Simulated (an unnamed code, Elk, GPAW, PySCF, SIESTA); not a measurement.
Ge: bulk modulus by level of theory

**What was measured.** The bulk modulus of Ge (Germanium) (Fd-3m) is reported as 75.8 GPa (arxiv:1908.00180). The runs below try to reproduce it.

```cif
data_structure
_symmetry_space_group_name_H-M 'P 1'
_symmetry_Int_Tables_number 1
_cell_length_a 4.0007
_cell_length_b 4.0007
_cell_length_c 4.0007
_cell_angle_alpha 60.000
_cell_angle_beta 60.000
_cell_angle_gamma 60.000
_cell_volume 45.28
loop_
_atom_site_label
_atom_site_type_symbol
_atom_site_fract_x
_atom_site_fract_y
_atom_site_fract_z
_atom_site_occupancy
Ge1 Ge 0.75000 0.75000 0.75000 1
Ge2 Ge 0.50000 0.50000 0.50000 1
```

| rung | level | program and potentials | cutoff (eV) | k mesh | smearing | core time | chip | bulk modulus (GPa) | miss | notes |
| --- | --- | --- | --- | --- | --- | --- | --- | --- | --- | --- |
| GGA + dispersion | revPBE+D3(zero damping) | GPAW, the program's PAW data sets (release 1.2.1) made for this functional | 600 | 8 × 8 × 8 | fermi-dirac 0.05 | - | Intel Xeon Platinum 8488C Sapphire Rapids | 59.2 | -21.9 % | - |
| LDA | LDA | unnamed code, all-electron LAPW, scalar-relativistic | - | 8 × 8 × 8 | fermi-dirac 0.05 | 91 s | AMD EPYC Zen 3 | 70.2 | -7.4 % | - |
| GGA | PBEsol | SIESTA, files PseudoDojo sr-pbesol-0.4.1-standard, DZP (energy shift 0.003 Ry; two zetas on semicore shells) | - | 8 × 8 × 8 | fermi-dirac 0.05 | - | Arm Neoverse V1 | 67.2 | -11.3 % | atomic basis |
| GGA | PBEsol | Elk, all-electron APW+lo, large basis | - | 8 × 8 × 8 | fermi-dirac 0.05 | - | Arm Neoverse N1 | 66.3 | -12.5 % | - |
| GGA + dispersion | revPBE+D3(BJ) | PySCF, DZVP-MOLOPT-SR/GTH-PBE (potentials made for PBE) | - | 4 × 4 × 4 | fermi-dirac 0.05 | - | Intel Xeon Skylake/Cascade Lake | 48.0 | -36.7 % | coarse mesh; atomic basis; potentials made for PBE |
| GGA + dispersion | revPBE+D3(OP) | PySCF, DZVP-MOLOPT-SR/GTH-PBE (potentials made for PBE) | - | 4 × 4 × 4 | fermi-dirac 0.05 | - | Intel Xeon Skylake/Cascade Lake | 45.3 | -40.2 % | coarse mesh; atomic basis; potentials made for PBE |
| GGA + dispersion | revPBE+D4 | PySCF, DZVP-MOLOPT-SR/GTH-PBE (potentials made for PBE) | - | 4 × 4 × 4 | fermi-dirac 0.05 | - | Intel Xeon Skylake/Cascade Lake | 49.5 | -34.7 % | coarse mesh; atomic basis; potentials made for PBE |

Times are single runs on shared hosts, so they are rough; meshes, cutoffs and the tasks' sizes weigh on the time. Task: equation of state. All rows: no spin polarisation. Smearing widths are in eV. The cell comes from a database and isn't always the measured one. For a metal such meshes aren't converged. Meshes differ between rows, which moves values too. Meshes are those of the run's cell of 2 atoms unless a note names another. Misses use the values as printed. Runs on faulty files, with rough fits or with known faults for this quantity aren't shown. No row holds spin-orbit coupling.

By rung: LDA 70.2; GGA + dispersion 59.2; GGA 66.3; GGA in atomic bases 67.2; GGA + dispersion on coarse meshes 45.3 to 49.5 (GPa). Measured: 75.8 GPa (arxiv:1908.00180). Closest, coarse meshes and atomic bases left aside, is LDA (-7.4 %). The runs are for a static lattice, while measurements hold temperature and zero-point motion.
